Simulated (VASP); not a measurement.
**HfSb2 under changes of volume**

One of the cells (24.664 Å³/atom); the others are scaled copies at fixed shape and fractional positions:

```
Hf Sb
1.0
     4.15059    0.00000    0.00000
     0.00000    4.15059    0.00000
     0.00000    0.00000    8.59018
Hf Sb
2 4
Direct
  0.50000 0.00000 0.26532
  0.00000 0.50000 0.73468
  0.50000 0.50000 0.00000
  0.00000 0.00000 0.00000
  0.50000 0.00000 0.61812
  0.00000 0.50000 0.38188
```

The cell comes from a database or a generator and needn't be the stable form of this composition.

| Property | Result |
| --- | --- |
| Program | VASP 6.6.1 |
| Functional | r2SCAN |
| Potentials or basis | VASP PAW PBE potentials, release 64 (Hf_pv, Sb) |
| Cutoff | 520 eV |
| k mesh | 7 × 7 × 3 |
| Occupations | fermi-dirac, width 0.05 eV |
| Spin | no spin polarisation |

```tsv
volume (Å³/atom)	energy over the lowest point (meV/atom)	pressure (GPa)	largest force (eV/Å)
22.730	26.67	6.7	0.077
23.214	10.12	4.3	0.053
23.697	?	?	?
24.664	0.00	-1.7	0.036
25.148	7.71	-3.3	0.043
25.632	20.05	-4.8	0.062
```

Question: What does the run at 23.697 Å³/atom give?

Answer: Energy over the lowest point 0.61 meV/atom; pressure 2.1 GPa; largest force 0.049 eV/Å.

Worked out: A Birch-Murnaghan fit of order 3 (a polynomial in V^(-2/3)) to the other rows has its minimum at 24.20 Å³/atom with B0 = V·E''(V) = 94 GPa and B' = 4.2 at fixed shape and positions, which overstates the stiffness. It gives 0.63 meV/atom at 23.697 Å³/atom, against the run's 0.61, and -dE/dV = 2.1 GPa, against 2.1.

Energies are extrapolated to zero smearing.

Caveats: the PAW data sets were made with another functional, which shifts forces and pressure a little.

Cost: 6 timed runs behind this (r2SCAN equation of state; inputs of 6 atoms) needed 2.2 to 2.7 min of wall time each (median 2.6 min), on one MPI rank of Intel Xeon 6975P-C (Granite Rapids). Launch command: `mpirun -np 1 vasp_std > vasp.out`. The hosts were shared with other jobs.
